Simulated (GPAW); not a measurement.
AlAs: band structure with PBEsol

The system is AlAs.

```xyz
2
Lattice="0.0000 2.8304 2.8304 2.8304 0.0000 2.8304 2.8304 2.8304 0.0000" Properties=species:S:1:pos:R:3 pbc="T T T"
As    4.2456    4.2456    4.2456
Al    0.0000    0.0000    0.0000
```

- Program: GPAW 26.7.0
- Task: band structure
- Functional: PBEsol
- Potentials or basis: PAW data sets generated in the run's folder for this functional
- Cutoff: 600 eV
- Basis: pw
- k mesh: 6 × 6 × 6
- Occupations: fermi-dirac, width 0.05 eV
- Spin: spin-orbit coupling, no magnetisation
- Maxiter: 150
- Band path: GXWKGLUWLK,UX
- Band points: 80
- spin axis theta (degrees): 54.7
- spin axis phi (degrees): 45
- Soc after scf: second variation

```
Pressure                : 0.9 GPa
Band gap on the k mesh  : 1.21 eV, indirect (least direct gap 1.87 eV)
Band gap along the path : 1.21 eV, indirect (least direct gap 1.87 eV)
```

Levels at the corners of the path, in eV from the valence-band top:
```
point  band 4  band 5  band 6  band 7  band 8  band 9  band 10  band 11  band 12  band 13
    Γ   -0.31    0.00    0.00    0.00    0.00    1.87     1.87     4.14     4.14     4.17
    X   -5.55   -2.36   -2.36   -2.23   -2.23    1.21     1.21     2.11     2.11    10.11
    W   -5.16   -3.39   -3.26   -2.96   -2.96    4.13     4.13     5.47     5.54     5.56
    K   -5.26   -3.61   -3.52   -1.92   -1.91    2.03     2.04     4.78     4.83     8.03
    Γ   -0.31    0.00    0.00    0.00    0.00    1.87     1.87     4.14     4.14     4.17
    L   -5.71   -1.02   -1.02   -0.84   -0.84    1.97     1.97     4.52     4.52     4.54
    U   -5.26   -3.61   -3.52   -1.92   -1.91    2.03     2.04     4.78     4.83     8.03
    W   -5.16   -3.39   -3.26   -2.96   -2.96    4.13     4.13     5.47     5.54     5.56
    L   -5.71   -1.02   -1.02   -0.84   -0.84    1.97     1.97     4.52     4.52     4.54
    K   -5.26   -3.61   -3.52   -1.92   -1.91    2.03     2.04     4.78     4.83     8.03
    U   -5.26   -3.61   -3.52   -1.92   -1.91    2.03     2.04     4.78     4.83     8.03
    X   -5.55   -2.36   -2.36   -2.23   -2.23    1.21     1.21     2.11     2.11    10.11
```

Run time: 22 s on 1 thread of Arm Neoverse V2, with other jobs on the host, peak memory 0.23 GiB.

Caveat: spin-orbit coupling was added after a scalar SCF, so levels and gaps hold it while energy, forces, pressure and moments don't; this program's spin-orbit splittings come out too wide for heavy elements. A hybrid or GW would open this gap; PBEsol tends to underestimate it.
